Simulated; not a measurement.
**LiBr: two-dimensional strain map**

These are results of an electronic-structure code, DFT PBE, scalar-relativistic, plane waves, PAW, not measurements. Cutoff 420 eV, Γ-centred 6×6×4 k-points, Gaussian smearing of 0.05 eV. No spin polarisation. Energies are free energies at this smearing, counted from the undisturbed cell; pressure is positive in compression.

The starting cell (as given, not relaxed at this level; it stands at 0.7 GPa; this wurtzite form isn't the usual structure):

```
Li Br
1.0
     4.13987    0.00000    0.00000
    -2.06994    3.58523    0.00000
     0.00000    0.00000    6.69329
Li Br
2 2
Direct
  0.66667 0.33333 0.87688
  0.33333 0.66667 0.37688
  0.66667 0.33333 0.49812
  0.33333 0.66667 0.99812
```

The cell is strained by p along both x and y and by q along z, fractional coordinates fixed. Points are written (p, q).

Energy above the undisturbed cell in meV/atom (a dash: not computed):

| p \ q | -0.050 | -0.025 | 0.000 | 0.025 | 0.050 |
| --- | --- | --- | --- | --- | --- |
| -0.050 | ? | 45.6 | 36.7 | 32.3 | ? |
| -0.025 | 30.7 | 18.2 | 11.5 | 9.3 | ? |
| 0.000 | 15.0 | 4.7 | 0.0 | -0.3 | 2.9 |
| 0.025 | 10.7 | 2.3 | -0.5 | 0.9 | 5.7 |
| 0.050 | 15.1 | 8.6 | 7.5 | ? | 16.8 |

Problem. Fill in the withheld energies.

Solution. (-0.050, -0.050): 60.5; (-0.050, 0.050): 31.7; (-0.025, 0.050): 10.6; (0.050, 0.025): 10.5.

Time and hardware: 25 of the runs behind this (PBE single point; inputs of 4 atoms) took 1.3 to 1.9 s of wall time each (median 1.5 s), on one thread (processor not recorded). The program was a development build.
